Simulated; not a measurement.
Input of a run:

input.yaml

```yaml
crystal:
  lattice:
    - [1.7359040624, 1.0022246777, 6.73926787]
    - [-1.7359040624, 1.0022246777, 6.73926787]
    - [0.0, -2.0044493554, 6.73926787]
  atoms:
    - { symbol: Ta, position: [0.99993793, 0.99993793, 0.99993793] }
    - { symbol: Se, position: [0.58417106, 0.58417106, 0.58417106] }
    - { symbol: Se, position: [0.74889101, 0.74889101, 0.74889101] }
hamiltonian:
  xc: pbesol
  pseudopotentials: { kind: paw }
kpoints:
  mp_grid: { grid: [9, 9, 9] }
  band_path:
    path:
      - [[0.0, 0.0, 0.0], [0.5, 0.0, 0.0], [0.5, 0.1814106044, -0.1814106044]]
      - [[0.8185893956, 0.5, 0.1814106044], [0.5, 0.5, 0.5], [0.0, 0.0, 0.0], [0.3407053022, 0.0, -0.3407053022]]
      - [[0.6592946978, 0.3407053022, 0.0], [0.5, 0.5, 0.0], [0.6592946978, 0.6592946978, 0.1814106044], [0.5, 0.5, 0.5]]
      - [[0.5, 0.0, 0.0], [0.8185893956, 0.3407053022, 0.3407053022]]
    npoints: 14
scf:
  occupations: { method: fermi_dirac, width: 0.05 }
  n_extra_bands: 7
output:
  forces: true
  stress: true
  eigenvalues: true
  fatbands: false
```

Potentials or basis: built-in PAW.

Launch:

```console
$ dft run input.yaml --threads 2 --pin off --max-ram 5632MiB --backend cpu --events-out ev --progress --plain --runs-dir out
```

(1) Estimate the band gap on the k mesh.

(2) Predict the largest force.

Results:

(1) none (metal or under the smearing width).

(2) 0.180 eV/Å.

Caveat: spin-orbit coupling is left out, which moves the levels of the heavy elements; the PAW data sets come from PBE, with cores solved anew for the run's functional, which leaves a small shift of forces and pressure.
